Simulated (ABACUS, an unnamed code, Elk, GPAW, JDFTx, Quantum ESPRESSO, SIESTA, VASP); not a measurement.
# BAs: programs and potentials compared

```
As B
1.0
     0.00000    2.38850    2.38850
     2.38850    0.00000    2.38850
     2.38850    2.38850    0.00000
As B
1 1
Direct
  0.75000 0.75000 0.75000
  0.00000 0.00000 0.00000
```

Alike in all runs: task equation of state; functional PBE; k mesh 10 × 10 × 10; occupations fermi-dirac, width 0.05 eV; no spin polarisation; no spin-orbit coupling.

| program and potentials | plane-wave cutoff (eV) | notes | equilibrium volume (Å³/atom) | bulk modulus (GPa) |
| --- | --- | --- | --- | --- |
| ABACUS, PseudoDojo NC SR 0.4.1 PBE standard, plane waves | 1143 | - | 13.90 | 131.3 |
| unnamed code, all-electron LAPW, scalar-relativistic | - | - | 13.90 | 131.4 |
| SIESTA, files PseudoDojo sr-pbe-0.4.1-standard, DZP (energy shift 0.003 Ry; two zetas on semicore shells) | - | atomic basis | 14.15 | 115.4 |
| Elk, all-electron APW+lo, large basis | - | - | 13.90 | 131.4 |
| JDFTx, PseudoDojo-SR-PBE-0.5-standard | 1143 | - | 13.90 | 131.2 |
| unnamed code, unnamed-code PAW (earlier soft set) | 420 | - | 13.90 | 131.4 |
| Quantum ESPRESSO, SSSP 1.3 efficiency PBE | 748 | - | 13.97 | 132.0 |
| GPAW, GPAW PAW data sets (gpaw-data 1.2.1) | 800 | - | ? | ? |
| VASP, PBE PAW files As, B, 520 eV | 520 | - | 13.97 | 132.0 |

Task: Estimate from the other rows what the run with GPAW, GPAW PAW data sets (gpaw-data 1.2.1) gave.

Result: Equilibrium volume 13.96 Å³/atom; bulk modulus 132.3 GPa. The other rows, which needn't bracket it: equilibrium volume 13.90 to 14.15; bulk modulus 115.4 to 132.0.

Timing: PBE equation of state in Quantum ESPRESSO, 40 s on one thread. Each time covers all that its run computed. The hosts were shared, so the times are rough. The unnamed code was a development build. Quantum ESPRESSO was version 7.5.
